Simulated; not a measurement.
## How far is PAW off for YS?

```
CELL_PARAMETERS angstrom
0.00000 2.73528 2.81775
2.73528 0.00000 2.81775
2.73528 2.73528 0.00000
ATOMIC_POSITIONS crystal
Y 0.50000 0.50000 0.50000
S 0.00000 0.00000 0.00000
```

Atom numbers follow the list: Y1, S2.

The conventional cell has a = 3.868 Å, b = 3.868 Å, c = 5.635 Å, α = 90.00°, β = 90.00°, γ = 90.00°. Y (atom 1) is surrounded by 6 S at 2.74 to 2.82 Å. Around S (atom 2) lie 6 Y at 2.74 to 2.82 Å.

The cell is the one relaxed in the Materials Project (mp-1534), not relaxed further here; entries there can be hypothetical. The listed cell was then made from it by scaling, straining or moving an atom.

Spin polarisation is left out, and whether a magnetic state lies lower isn't shown here.

Methods: DFT, LDA, PAW with the program's default frozen-core files, scalar-relativistic; DFT, LDA, all-electron PAW with datasets made for the crystal, scalar-relativistic; DFT, LDA, all-electron LAPW, scalar-relativistic.

For PAW: a Γ-centred 10×10×10 k mesh, Fermi–Dirac smearing of 0.03 eV, cutoff 420 eV, no spin polarisation; the PAW files were made with PBE, and the program remakes their frozen cores for this functional. The crystal-made all-electron datasets (AE datasets) take a cutoff of 240 eV at this cell. LAPW targets a basis error of 0.25 meV/atom. The runs share mesh, smearing and spin set-up. Plane-wave (PAW) pressures include the program's estimate of the Pulay term.

Stress and pressure are positive in compression.

The change that made this cell: z strained by +2 % at fixed volume.

Spin–orbit coupling is left out, which moves gradients at and beside heavy atoms by some per cent and at worst by a factor of two.

In a metal, gradients converge slowly with the k mesh: the values move by tens of per cent from one mesh to another, at times in sign, so only the comparison on one mesh counts.

| quantity | PAW | AE datasets | LAPW |
| --- | --- | --- | --- |
| pressure (GPa) | -5.52 | -5.50 | -5.50 |
| stress xx (GPa) | -3.84 | -3.82 | -3.82 |
| stress zz (GPa) | -8.88 | -8.87 | -8.87 |
| field gradient Vzz at Y1 (10²¹ V/m²) | 3.12 | 3.09 | – |
| field gradient Vzz at S2 (10²¹ V/m²) | 1.33 | 1.33 | – |

Timing: 3 timed runs behind this (inputs of 2 atoms) needed 4.3 to 25 s of wall time each, on one thread (processor not recorded). The program was a development build.
